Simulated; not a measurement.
MnSe:

```
Se Mn
1.0
     0.00000    2.91000    2.91000
     2.91000    0.00000    2.91000
     2.91000    2.91000    0.00000
Se Mn
1 1
Cartesian
  4.3650 4.3650 4.3650
  0.0000 0.0000 0.0000
```

Base run:

- Program: an electronic-structure code
- Functional: LDA
- Potentials or basis: built-in PAW
- Cutoff: 420 eV
- Density cutoff: 1680 eV
- k mesh: 8 × 8 × 8
- Occupations: fermi-dirac, width 0.05 eV
- Spin: collinear spin, ferromagnetic start
- Starting moments: [0.0, 4.0] μB

Its results: band gap on the k mesh none (metal or under the smearing width); pressure -3.2 GPa; net moment 4.79 μB per cell; site moments Se +0.09; Mn +4.11 μB.

**Question.** The run is repeated on the same cell with these changes: hubbard terms from none to Mn d U = 3 eV; hubbard projectors from none to ortho-atomic (the default). What comes out?

**Answer.** Band gap on the k mesh 0.60 eV, direct; pressure 0.8 GPa; net moment 5.00 μB per cell; site moments Se +0.06; Mn +4.35 μB.

The U term pushes filled and empty states of the shell apart.

Caveats: a cell with one magnetic atom can't hold antiferromagnetic order, which such compounds often take; the PAW data sets come from PBE, with cores solved anew for the run's functional, which leaves a small shift of forces and pressure; the density of states is complete only up to the lowest level of the last band computed; semilocal functionals often make such compounds metallic where correlation or magnetic order opens a gap, which also shifts bond lengths (some runs); the magnetic or orbital state may not be the lowest (some runs).

A k mesh can miss the band edges.

Not every run made on this cell is shown here.

Of two timed runs behind this (inputs of 2 atoms), the shorter needed 8 s of wall time and the longer 8.6 s, on 2 threads of Arm Neoverse V2. Launch command: `dft run input.yaml --threads 2 --pin off --max-ram 5632MiB --backend cpu --events-out ev --progress --plain --runs-dir out`. The hosts were shared, so the times are rough. The program was a development build.
